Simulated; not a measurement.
CaCoO$_{3}$: what changed settings do

The reference input for the program (plane-wave DFT with PAW):

```yaml
crystal:
  lattice:
    - [3.76349, 0.0, 0.0]
    - [0.0, 3.76349, 0.0]
    - [0.0, 0.0, 3.76349]
  atoms:
    - { symbol: Ca, position: [0.5, 0.5, 0.5] }
    - { symbol: Co, position: [0.0, 0.0, 0.0], spin: 3.0 }
    - { symbol: O, position: [0.5, 0.0, 0.0] }
    - { symbol: O, position: [0.0, 0.5, 0.0] }
    - { symbol: O, position: [0.0, 0.0, 0.5] }
basis:
  ecutwfc: 420
kpoints:
  mp_grid: { grid: [4, 4, 4] }
hamiltonian:
  xc: pbe
scf:
  occupations: { method: gaussian, width: 0.1 }
  lower_state_search: "off"
output:
  forces: true
  stress: true
  eigenvalues: true
  populations: true
magnetization:
  spin_polarized: true
```

Command:

```bash
dft run input.yaml --threads 1 --pin off --max-ram 1331MiB --backend cpu --events-out ev --progress --plain --runs-dir out
```

The run converges in 16 SCF iterations on 10 irreducible k-points: pressure -1.77 GPa, no gap, cell moment 2.20 μB.

Settings here are deliberately varied, not converged. Each trial's input is given as a difference from the reference's; energies are extrapolated to zero smearing where there is one, and pressure is positive in compression. Charged cells sit in a uniform background, and their pressures hang on that convention.

Trial 1:

```diff
 crystal:
   atoms:
-    - { symbol: Co, position: [0.0, 0.0, 0.0], spin: 3.0 }
-    - { symbol: O, position: [0.5, 0.0, 0.0] }
-    - { symbol: O, position: [0.0, 0.5, 0.0] }
-    - { symbol: O, position: [0.0, 0.0, 0.5] }
+    - { symbol: Co, position: [0.0, 0.0, 0.0], spin: 1.75 }
+    - { symbol: O, position: [0.5, 0.0, 0.0], spin: 0.15 }
+    - { symbol: O, position: [0.0, 0.5, 0.0], spin: 0.15 }
+    - { symbol: O, position: [0.0, 0.0, 0.5], spin: 0.15 }
 kpoints:
-  mp_grid: { grid: [4, 4, 4] }
+  mp_grid: { kspacing: 0.7 }
 scf:
-  occupations: { method: gaussian, width: 0.1 }
+  occupations: { method: methfessel_paxton, width: 0.013 }
```

The run converges in 16 SCF iterations on 4 irreducible k-points: energy 17.6 meV per atom above the reference, pressure -0.41 GPa, no gap, cell moment 2.48 μB. It warns that the state wasn't tested for a lower one.

Trial 2:

```diff
 crystal:
   atoms:
-    - { symbol: Co, position: [0.0, 0.0, 0.0], spin: 3.0 }
-    - { symbol: O, position: [0.5, 0.0, 0.0] }
-    - { symbol: O, position: [0.0, 0.5, 0.0] }
-    - { symbol: O, position: [0.0, 0.0, 0.5] }
+    - { symbol: Co, position: [0.0, 0.0, 0.0], spin: 1.75 }
+    - { symbol: O, position: [0.5, 0.0, 0.0], spin: 0.15 }
+    - { symbol: O, position: [0.0, 0.5, 0.0], spin: 0.15 }
+    - { symbol: O, position: [0.0, 0.0, 0.5], spin: 0.15 }
 basis:
-  ecutwfc: 420
+  ecutwfc: "32 Ry"
 kpoints:
-  mp_grid: { grid: [4, 4, 4] }
+  mp_grid: { kspacing: 0.73 }
 scf:
-  lower_state_search: "off"
+  lower_state_search: standard
+  mixing: { beta: 0.088, ndim: 2, q_tf: 0.74 }
+  max_iter: 100
```

The run converges in 30 SCF iterations on 6 irreducible k-points: energy 13.2 meV per atom above the reference, pressure -0.28 GPa, no gap, cell moment 2.48 μB.

Trial 3:

```diff
 crystal:
   atoms:
-    - { symbol: Co, position: [0.0, 0.0, 0.0], spin: 3.0 }
-    - { symbol: O, position: [0.5, 0.0, 0.0] }
-    - { symbol: O, position: [0.0, 0.5, 0.0] }
-    - { symbol: O, position: [0.0, 0.0, 0.5] }
+    - { symbol: Co, position: [0.0, 0.0, 0.0], spin: 1.75 }
+    - { symbol: O, position: [0.5, 0.0, 0.0], spin: 0.15 }
+    - { symbol: O, position: [0.0, 0.5, 0.0], spin: 0.15 }
+    - { symbol: O, position: [0.0, 0.0, 0.5], spin: 0.15 }
 basis:
-  ecutwfc: 420
+  ecutwfc: 280
+  xc_grid: 3
 kpoints:
-  mp_grid: { grid: [4, 4, 4] }
+  mp_grid: { kspacing: 0.97 }
 hamiltonian:
-  xc: pbe
+  xc: pbesol
 scf:
-  occupations: { method: gaussian, width: 0.1 }
+  occupations: { method: tetrahedron, width: 0.05 }
+  max_iter: 62
+dielectric:
+  field_mesh: kpoints
```

The program refuses the input:

```text
Error: dielectric: with output.stress: true / relax.cell: / md.ensemble: npt_langevin / elastic: — a dielectric run assembles no stress — the request is not carried onto its reference SCF, so the run would end without the tensor the deck asked for; drop the stress request and compute the stress in a separate scf run of the same crystal
```

Next try, with these keys changed back:

```diff
-dielectric:
-  field_mesh: kpoints
```

The run converges in 17 SCF iterations on 4 irreducible k-points: pressure -9.36 GPa, no gap, cell moment 2.41 μB. It warns that the printed bands weren't solved further after the SCF; that the cutoff lies under the recommended one, 420 eV for these potentials; that the smearing width isn't read; that the state wasn't tested for a lower one; that forces and stress under tetrahedra may miss the energy's slope.

Trial 4:

```diff
 crystal:
   atoms:
-    - { symbol: Co, position: [0.0, 0.0, 0.0], spin: 3.0 }
-    - { symbol: O, position: [0.5, 0.0, 0.0] }
-    - { symbol: O, position: [0.0, 0.5, 0.0] }
-    - { symbol: O, position: [0.0, 0.0, 0.5] }
+    - { symbol: Co, position: [0.0, 0.0, 0.0], spin: 1.75 }
+    - { symbol: O, position: [0.5, 0.0, 0.0], spin: 0.15 }
+    - { symbol: O, position: [0.0, 0.5, 0.0], spin: 0.15 }
+    - { symbol: O, position: [0.0, 0.0, 0.5], spin: 0.15 }
 hamiltonian:
-  xc: pbe
+  xc: revpbe
 output:
-  forces: true
+  forces: false
```

The run converges in 20 SCF iterations on 10 irreducible k-points: pressure 2.11 GPa, no gap, cell moment 2.21 μB.

Trial 5:

```diff
 crystal:
   atoms:
-    - { symbol: Co, position: [0.0, 0.0, 0.0], spin: 3.0 }
-    - { symbol: O, position: [0.5, 0.0, 0.0] }
-    - { symbol: O, position: [0.0, 0.5, 0.0] }
-    - { symbol: O, position: [0.0, 0.0, 0.5] }
+    - { symbol: Co, position: [0.0, 0.0, 0.0], spin: 1.75 }
+    - { symbol: O, position: [0.5, 0.0, 0.0], spin: 0.15 }
+    - { symbol: O, position: [0.0, 0.5, 0.0], spin: 0.15 }
+    - { symbol: O, position: [0.0, 0.0, 0.5], spin: 0.15 }
 kpoints:
-  mp_grid: { grid: [4, 4, 4] }
+  mp_grid: { grid: [4, 1, 2] }
```

The run converges in 28 SCF iterations on 6 irreducible k-points: energy 440 meV per atom above the reference, pressure 6.79 GPa, no gap, cell moment 3.75 μB. It warns that the mesh lowers the symmetry.

Trial 6:

```diff
 crystal:
   atoms:
-    - { symbol: Co, position: [0.0, 0.0, 0.0], spin: 3.0 }
-    - { symbol: O, position: [0.5, 0.0, 0.0] }
-    - { symbol: O, position: [0.0, 0.5, 0.0] }
-    - { symbol: O, position: [0.0, 0.0, 0.5] }
+    - { symbol: Co, position: [0.0, 0.0, 0.0], spin: 1.75 }
+    - { symbol: O, position: [0.5, 0.0, 0.0], spin: 0.15 }
+    - { symbol: O, position: [0.0, 0.5, 0.0], spin: 0.15 }
+    - { symbol: O, position: [0.0, 0.0, 0.5], spin: 0.15 }
+total_charge: -2
 kpoints:
-  mp_grid: { grid: [4, 4, 4] }
+  mp_grid: { grid: [5, 1, 4] }
```

The run converges in 24 SCF iterations on 9 irreducible k-points: pressure -15.34 GPa (with the neutralising background of the charged cell), no gap, cell moment 1.50 μB. It warns that the mesh lowers the symmetry.

Trial 7:

```diff
 crystal:
   atoms:
-    - { symbol: Co, position: [0.0, 0.0, 0.0], spin: 3.0 }
-    - { symbol: O, position: [0.5, 0.0, 0.0] }
-    - { symbol: O, position: [0.0, 0.5, 0.0] }
-    - { symbol: O, position: [0.0, 0.0, 0.5] }
+    - { symbol: Co, position: [0.0, 0.0, 0.0], spin: 1.75 }
+    - { symbol: O, position: [0.5, 0.0, 0.0], spin: 0.15 }
+    - { symbol: O, position: [0.0, 0.5, 0.0], spin: 0.15 }
+    - { symbol: O, position: [0.0, 0.0, 0.5], spin: 0.15 }
 basis:
-  ecutwfc: 420
+  ecutwfc: 360
```

The run converges in 16 SCF iterations on 10 irreducible k-points: energy 45.7 meV per atom above the reference, pressure -1.63 GPa, no gap, cell moment 2.20 μB. It warns that the cutoff lies under the recommended one, 420 eV for these potentials.

Trial 8:

```diff
 crystal:
   atoms:
-    - { symbol: Co, position: [0.0, 0.0, 0.0], spin: 3.0 }
-    - { symbol: O, position: [0.5, 0.0, 0.0] }
-    - { symbol: O, position: [0.0, 0.5, 0.0] }
-    - { symbol: O, position: [0.0, 0.0, 0.5] }
+    - { symbol: Co, position: [0.0, 0.0, 0.0], spin: 1.75 }
+    - { symbol: O, position: [0.5, 0.0, 0.0], spin: 0.15 }
+    - { symbol: O, position: [0.0, 0.5, 0.0], spin: 0.15 }
+    - { symbol: O, position: [0.0, 0.0, 0.5], spin: 0.15 }
+total_charge: 0.5
 kpoints:
-  mp_grid: { grid: [4, 4, 4] }
+  mp_grid: { grid: [1, 3, 1], shift: [0, 0, 0.5] }
 scf:
+  mixing: { beta: 0.31, preconditioner: none }
+  initial_density: { chi_scale: 0, normalization: atom }
+  max_iter: 57
```

The run converges in 30 SCF iterations on 2 irreducible k-points: pressure 6.74 GPa (with the neutralising background of the charged cell), no gap, cell moment 4.17 μB. It warns that the mesh lowers the symmetry.

Wall time of the runs with 5 atoms in the input, where recorded: PBEsol single point, 3.8 s; PBE single point (7 runs), 5.3 to 34 s each; revPBE single point, 10 s. They ran on one thread (processor not recorded). The times give a sense of scale, and aren't a controlled comparison. The program was a development build.
